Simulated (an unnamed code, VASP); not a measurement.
# MgSe: VASP beside the unnamed code

```
Mg Se
1.0
     4.22147    0.00000    0.00000
    -2.11073    3.65590    0.00000
     0.00000    0.00000    6.81672
Mg Se
2 2
Direct
  0.66667 0.33333 0.49831
  0.33333 0.66667 0.99831
  0.66667 0.33333 0.87669
  0.33333 0.66667 0.37669
```

Alike in both runs: task electric field gradients; functional PBE; k mesh 7 × 7 × 4; occupations fermi-dirac, width 0.01 eV; no spin polarisation.

|  | VASP | unnamed code |
| --- | --- | --- |
| version | VASP 6.6.1 | unnamed code |
| potentials or method | VASP PAW PBE potentials, release 64 (Mg, Se), cutoff 520 eV | all-electron PAW with datasets made for the crystal, scalar-relativistic |

The unnamed code gave:

- gap on the k mesh at the Fermi level (eV): 2.66
- pressure (GPa): 1.1
- rms of the force components (eV/Å): 0.006
- Vzz of the field gradient on the site that differs most (V/Å²): -1.0

**Question.** Which values does VASP return?

**Answer.** gap on the k mesh at the Fermi level (eV): 2.66; pressure (GPa): 1.1; rms of the force components (eV/Å): 0.006; Vzz of the field gradient on the site that differs most (V/Å²): -0.9.

Atom by atom the forces differ by 0.000 eV/Å (rms over components). The unnamed code ran all-electron here, so the differences hold the error of VASP's frozen core and of both bases.

A hybrid or GW would open this gap; PBE tends to underestimate it.

Time and hardware:

- unnamed code: 24 s of wall time on 1 thread of an Arm Neoverse V1, started by `dft run input.yaml --threads 1 --pin off --max-ram 4096MiB --backend cpu --events-out ev --progress --plain --runs-dir out`.

Each run was timed once on a host shared with other jobs, which can slow it. A time includes anything else that the run computed. The unnamed code was a development build.
